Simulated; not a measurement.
NiS:

```
Ni S
1.0
     3.42500    0.00000    0.00000
    -1.71250    2.96614    0.00000
     0.00000    0.00000    5.34000
Ni S
2 2
Direct
  0.00000 0.00000 0.50000
  0.00000 0.00000 0.00000
  0.66667 0.33333 0.75000
  0.33333 0.66667 0.25000
```

Base run:

```yaml
Program: an electronic-structure code
Functional: PBEsol
Potentials_or_basis: built-in PAW
Cutoff: "420 eV (not typed: the program's choice for these potentials)"
k_mesh: 9 × 9 × 5
Occupations: fermi-dirac, width 0.05 eV
Spin: collinear spin, ferromagnetic start
Starting_moments: "[1.0, 1.0, 0.0, 0.0] μB"
```

Its results: band gap on the k mesh none (metal or under the smearing width); pressure -8.5 GPa; net moment 0.00 μB per cell.

Q: The run is repeated on the same cell with these changes: functional from PBEsol to revPBE. What comes out?

A: Band gap on the k mesh none (metal or under the smearing width); pressure 1.0 GPa; net moment 0.00 μB per cell.

revPBE binds less tightly than PBEsol, so the same cell stands under more pressure.

Caveats: the PAW data sets come from PBE, with cores solved anew for the run's functional, which leaves a small shift of forces and pressure; the starting moments weren't kept.

Wall-clock times with 4 atoms in the input: PBEsol band structure, 27 s; revPBE band structure, 28 s. They ran on 2 threads of Intel Xeon at 2.5 GHz (Skylake/Cascade Lake). The times give a sense of scale, and aren't a controlled comparison. The hosts were shared with other jobs. The program was a development build.
